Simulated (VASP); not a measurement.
The system is ScAs.

```xyz
2
Lattice="0.0000 2.7320 2.7320 2.7320 0.0000 2.7320 2.7320 2.7320 0.0000" Properties=species:S:1:pos:R:3 pbc="T T T"
Sc    0.0000    0.0000    0.0000
As    2.7320    2.7320    2.7320
```

- Program: VASP 6.6.1
- Task: relaxation of cell and atoms
- Functional: RPBE
- Potentials or basis: VASP PAW PBE potentials, release 64 (Sc_sv, As)
- Cutoff: 600 eV
- k mesh: 7 × 7 × 7
- Occupations: gaussian, width 0.05 eV
- Spin: no spin polarisation

At the start: pressure 3.8 GPa; volume 20.39 Å³/atom.

**Question.** Where does the relaxation end?

**Answer.** Over 3 steps the energy falls by 10.1 meV/atom and the volume is 21.28 Å³/atom (+4.4 %); space group Fm-3m (No. 225, to 0.05 Å).

Step by step:
```tsv
step	energy change (eV)	largest force (eV/Å)	pressure (GPa)	volume (Å³)
1	0.0000	0.0000	3.76	40.78
2	-0.0133	0.0000	-1.95	43.67
3	-0.0202	0.0000	0.00	42.57
```

Final structure:
```cif
data_structure
_symmetry_space_group_name_H-M 'P 1'
_symmetry_Int_Tables_number 1
_cell_length_a 3.9192
_cell_length_b 3.9192
_cell_length_c 3.9192
_cell_angle_alpha 60.000
_cell_angle_beta 60.000
_cell_angle_gamma 60.000
_cell_volume 42.57
loop_
_atom_site_label
_atom_site_type_symbol
_atom_site_fract_x
_atom_site_fract_y
_atom_site_fract_z
_atom_site_occupancy
Sc1 Sc 0.00000 0.00000 0.00000 1
As1 As 0.50000 0.50000 0.50000 1
```

Caveat: the PAW data sets were made with another functional, which shifts forces and pressure a little.

The RPBE cell relaxation behind this (2 atoms in its input) took 39 s of wall time on one MPI rank of Intel Xeon Platinum 8259CL (Skylake/Cascade Lake). Command: `mpirun -np 1 vasp_std > vasp.out`. The host was shared, so the time is rough.
